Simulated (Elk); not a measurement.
Crystal: I.

```
CELL_PARAMETERS angstrom
3.63503 -2.39502 0.00000
3.63503 2.39502 0.00000
0.00000 0.00000 9.79344
ATOMIC_POSITIONS crystal
I 0.64930 0.35070 0.38440
I 0.14930 0.85070 0.11560
I 0.35070 0.64930 0.61560
I 0.85070 0.14930 0.88440
```

Base run:

```yaml
Program: Elk 11.2.3 (patched build)
Functional: LDA
Potentials_or_basis: APW+lo
rgkmax: 8
k_mesh: 7 × 7 × 3
Occupations: fermi-dirac, width 0.05 eV
Spin: no spin polarisation
```

Its results: band gap on the k mesh 1.21 eV, indirect (least direct gap 1.29 eV).

Task: The run is repeated on the same cell with these changes: functional from LDA to TB-mBJ. What comes out?

Result: Band gap on the k mesh 1.72 eV, indirect (least direct gap 1.80 eV).

Caveats: spin-orbit coupling is left out, which moves the levels of the heavy elements; this is a model potential without an energy functional, so only levels have meaning (some runs).

Not every run made on this cell is shown here.

Wall times with 4 atoms in the input: LDA band structure, 29 s; TB-mBJ band structure, 2.3 min. They ran on 8 threads of AMD EPYC 9R45 (Zen 5). Launch command: `OMP_NUM_THREADS=8 elk`. The times give a sense of scale, and aren't a controlled comparison. The hosts were shared with other jobs.
